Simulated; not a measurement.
Calculated coordination and 7Li quadrupole coupling for Li3VO4

Cell: a computed structure from the Materials Project (it need not be an observed phase), atoms as given.

Space group Pmn2_1 (No. 31); a = 6.2807, b = 5.4150, c = 4.9145 Å.

```
site  Wyckoff  site symmetry       x       y       z
 Li1       4b              1  0.2471  0.6675  0.0099
 Li5       2a            m..  0.5000  0.1660  0.0116
   V       2a            m..  0.0000  0.1694  0.0010
  O9       4b              1  0.2261  0.3202  0.1111
 O10       2a            m..  0.0000  0.1724  0.6514
 O14       2a            m..  0.5000  0.1331  0.6098
```

One atom of each set is listed.

Computed with an electronic-structure code: DFT, r2SCAN, plane waves and PAW, scalar-relativistic, 500 eV cutoff, Γ-centred 4×4×5 k-points, Fermi–Dirac smearing 0.02 eV.

Q(7Li) = -40.10 mb.

Problem. Rank these Li sites by |C_Q|, smallest first.
A. Li5: 4 O at 1.96–1.98 Å; also 1 O at 2.95 Å
B. Li1: 4 O at 1.94–1.97 Å; also 1 O at 2.96 Å

Solution. B (0.036 MHz, η = 0.51), A (0.059 MHz, η = 0.48).

The largest force is 0.4 eV/Å, so the atoms aren't at the calculated equilibrium and relaxing them would move these values. With these PAW files V_zz is typically within 2 to 3 % of all-electron values, but misses above 10 % occur on Li.

Timing: a run of the calculation behind this (16 atoms in its input) took 41 s (wall time) on one thread of Intel Xeon 6975P-C (Granite Rapids). The command was `dft run input.yaml --threads 1 --pin off --max-ram 2560MiB --backend cpu --events-out ev --progress --plain --runs-dir out`. The host was shared, so the time is rough. The program was a development build.
